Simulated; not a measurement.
## KBF4: which input changes reach the field gradients?

Cell: a structure deposited in the COD, its atoms then relaxed with PBE in this cell.

```cif
data_KBF4
_symmetry_space_group_name_H-M 'Pnma'
_symmetry_Int_Tables_number 62
_cell_length_a 8.6588
_cell_length_b 5.4800
_cell_length_c 7.0299
_cell_angle_alpha 90.000
_cell_angle_beta 90.000
_cell_angle_gamma 90.000
loop_
_atom_site_label
_atom_site_type_symbol
_atom_site_symmetry_multiplicity
_atom_site_Wyckoff_symbol
_atom_site_fract_x
_atom_site_fract_y
_atom_site_fract_z
K K 4 c 0.1831 0.2500 0.1606
B B 4 c 0.0641 0.2500 0.6891
F9 F 4 c 0.1841 0.2500 0.5538
F13 F 4 c 0.9189 0.2500 0.6007
F17 F 8 d 0.0784 0.0399 0.8063
```

One atom of each set is listed.

Reference run. The numbers come from a DFT calculation (PBE, plane waves and PAW, scalar-relativistic, 420 eV cutoff, Γ-centred 3×4×3 k-points, Fermi–Dirac smearing 0.02 eV).

It gives V_zz (10²¹ V/m²) F13 14.86 (η 0.00), K 0.70 (η 0.71), B -0.13 (η 0.83), among others. Each of these runs changes the input as listed (caps on SCF iterations aside):

A. scf.mixing.preconditioner: not typed → resta
B. basis.xc_grid: not typed → 1; basis.ecutrho_ratio: not typed → 8

(1) How does each run end, and how far do the gradients move?

Results:

(1) 

```
run  F13 V_zz (η)   K V_zz (η)    B V_zz (η)  largest change of a gradient tensor, all atoms       note
  A  14.86 (0.00)  0.70 (0.71)  -0.13 (0.83)                                            0.00  converged
  B  14.89 (0.00)  0.71 (0.70)  -0.13 (0.83)                                            0.03  converged
```

Run B moves them most, on F13 (V_zz from 14.86 to 14.89); against its own size the tensor moves most on F9 among sites above 0.3 (by 0.03, V_zz from 14.45 to 14.48).

Run B changes basis.xc_grid, basis.ecutrho_ratio together, so the table can't tell their shares apart.

Time and hardware: 3 timed runs behind this (inputs of 24 atoms) took 20 to 60 s of wall time each, on one thread of Intel Xeon 6975P-C (Granite Rapids). Launch command: `dft run input.yaml --threads 1 --pin off --max-ram 3072MiB --backend cpu --events-out ev --progress --plain --runs-dir out`. The hosts were shared, so the times are rough. The program was a development build.
